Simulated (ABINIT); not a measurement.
Input of an ABINIT 10.8.3 (patched build) run:

run.abi

```
ndtset 7
getwfk -1
scalecart1 3*0.9795861087
scalecart2 3*0.9864848297
scalecart3 3*0.9932883884
scalecart4 3*1.0000000000
scalecart5 3*1.0066227096
scalecart6 3*1.0131594038
scalecart7 3*1.0196128224

pp_dirpath "./"
pseudos "Sb.GGA_PBE-JTH.xml"

acell 3.3534433337 3.3534433337 3.3534433337 Angstrom
rprim
     0.0000000000     0.7071067812     0.7071067812
     0.7071067812     0.0000000000     0.7071067812
     0.7071067812     0.7071067812     0.0000000000
ntypat 1
znucl 51
natom 1
typat 1
xred
     0.0000000000     0.0000000000     0.0000000000

ecut 19.0
pawecutdg 38.0
pawxcdev 0

kptopt 1
ngkpt 10 10 10
nshiftk 1
shiftk 0.0 0.0 0.0

ixc -106131

nband 12
occopt 3
tsmear 0.05 eV

nstep 100
tolvrs 1.0e-9

iomode 3
prtwf 1
prtden 0
prteig 0
prtebands 0
enunit 1
```

Potentials or basis: JTH PAW PBE v2.0.

Command:

```bash
$ abinit run.abi > log 2>&1
```

Problem. What does it give for the bulk modulus?

Solution. 50 GPa (rough).

Problem. What does it give for the equilibrium volume?

Solution. 30.15 Å³/atom (rough: see the caveat).

Energy against volume, from the lowest point:
```csv
volume (Å³/atom),energy (meV/atom)
25.066,157.81
25.599,117.96
26.133,84.12
26.666,55.87
27.199,32.65
27.733,14.23
28.266,0.00
```

Caveat: pressures at fixed basis lie under the slope of the energies; the minimum lies near or beyond the end of the volumes run; the PAW data sets were made with another functional, which shifts forces and pressure a little. Spin-orbit coupling is left out, which matters for the levels of Sb.

Time and hardware: the BLYP equation of state behind this took 67 s (wall time) on one thread of Arm Neoverse V2. The host was shared with other jobs, which can slow a run.
